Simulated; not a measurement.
# ZrO₂: random displacements

All numbers below come from an electronic-structure code, DFT PBE, scalar-relativistic, plane waves, PAW. Cutoff 420 eV, Γ-centred 6×6×6 k-points, Gaussian smearing of 0.05 eV. No spin polarisation. Energies are free energies at this smearing, counted from the undisturbed cell; pressure is positive in compression.

The starting cell (relaxed at this level; this fluorite-type form isn't the usual structure):

```
CELL_PARAMETERS angstrom
5.11580 0.00000 0.00000
0.00000 -5.11580 0.00000
0.00000 0.00000 -5.11580
ATOMIC_POSITIONS crystal
Zr 0.00000 0.00000 0.00000
Zr 0.50000 0.50000 0.00000
Zr 0.50000 0.00000 0.50000
Zr 0.00000 0.50000 0.50000
O 0.25000 0.25000 0.25000
O 0.75000 0.75000 0.25000
O 0.75000 0.25000 0.75000
O 0.25000 0.75000 0.75000
O 0.75000 0.75000 0.75000
O 0.25000 0.25000 0.75000
O 0.25000 0.75000 0.25000
O 0.75000 0.25000 0.25000
```

After a displacement of all atoms with no net shift and a strain of the cell, the run gives ΔE = 285.3 meV/atom; stress (xx, yy, zz, yz, xz, xy; compression positive) (60.12, 9.59, 54.14, 4.49, -6.26, -11.28) GPa; gap on the mesh 2.41 eV.

| atom | Fx (eV/Å) | Fy | Fz |
| --- | --- | --- | --- |
| Zr1 | -0.747 | 1.391 | 0.724 |
| Zr2 | 0.058 | -0.703 | 0.958 |
| Zr3 | -0.731 | 0.883 | -0.404 |
| Zr4 | 0.219 | -0.854 | -0.187 |
| O5 | 0.432 | -0.390 | -1.959 |
| O6 | 0.935 | -0.651 | -0.991 |
| O7 | 0.251 | -0.514 | -1.172 |
| O8 | 0.375 | -0.747 | 0.081 |
| O9 | -0.295 | 0.029 | 0.598 |
| O10 | 0.286 | 0.554 | 1.765 |
| O11 | -0.727 | 0.383 | -0.060 |
| O12 | -0.056 | 0.619 | 0.648 |

Q: Which displacements (Å, in the unstrained cell) and strain were applied?

A:
| atom | ux | uy | uz |
| --- | --- | --- | --- |
| Zr1 | 0.04 | -0.03 | -0.01 |
| Zr2 | -0.01 | 0.00 | -0.05 |
| Zr3 | 0.05 | 0.00 | 0.00 |
| Zr4 | 0.00 | 0.02 | -0.01 |
| O5 | -0.04 | -0.03 | 0.03 |
| O6 | 0.02 | 0.00 | 0.02 |
| O7 | 0.03 | 0.01 | 0.01 |
| O8 | -0.03 | 0.02 | -0.06 |
| O9 | -0.04 | 0.03 | 0.04 |
| O10 | 0.00 | 0.01 | -0.02 |
| O11 | 0.04 | -0.01 | 0.02 |
| O12 | -0.06 | 0.00 | 0.02 |
Strain (Voigt, engineering shear): (-0.0767, 0.0244, -0.0645, -0.0221, 0.0360, 0.0755).

Cost: 1 run of about 1.2 core-minutes, on Arm Neoverse V2 (shared hosts).